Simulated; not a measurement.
Crystal: Y2C.

```xyz
3
Lattice="1.8124 1.0464 5.9880 -1.8124 1.0464 5.9880 0.0000 -2.0928 5.9880" Properties=species:S:1:pos:R:3 pbc="T T T"
Y     0.0000    0.0000   13.3305
Y     0.0000    0.0000    4.6335
C     0.0000    0.0000    0.0000
```

Base run:

```yaml
Program: an electronic-structure code
Functional: HSE06 form with a typed share of exact exchange
Potentials_or_basis: built-in PAW
Cutoff: "420 eV (not typed: the program's choice for these potentials)"
k_mesh: 5 × 5 × 5
Occupations: fermi-dirac, width 0.05 eV
Spin: no spin polarisation
```

Its results: band gap on the k mesh 0.51 eV, indirect (least direct gap 0.84 eV); pressure 0.1 GPa; largest force 0.379 eV/Å.

Question: The run is repeated on the same cell with these changes: share of exact exchange from 0.4 to 0.2. What comes out?

Answer: Band gap on the k mesh none (metal or under the smearing width); pressure 0.0 GPa; largest force 0.367 eV/Å.

Caveats: some runs use coarse meshes; the PAW data sets come from PBE, with cores solved anew for the run's functional, which leaves a small shift of forces and pressure; the thresholds are loose for stress; odd divisions of the mesh miss points on the zone boundary, where band edges often lie, so the gap on the mesh can be too wide (some runs).

A k mesh can miss the band edges.

Cost: of two timed runs behind this (inputs of 3 atoms), the shorter took 49 s of wall time and the longer 75 s, on 2 threads of Intel Xeon at 2.7 GHz. Launch command: `dft run input.yaml --threads 2 --pin off --max-ram 5632MiB --backend cpu --events-out ev --progress --plain --runs-dir out`. The hosts were shared, so the times are rough. The program was a development build.
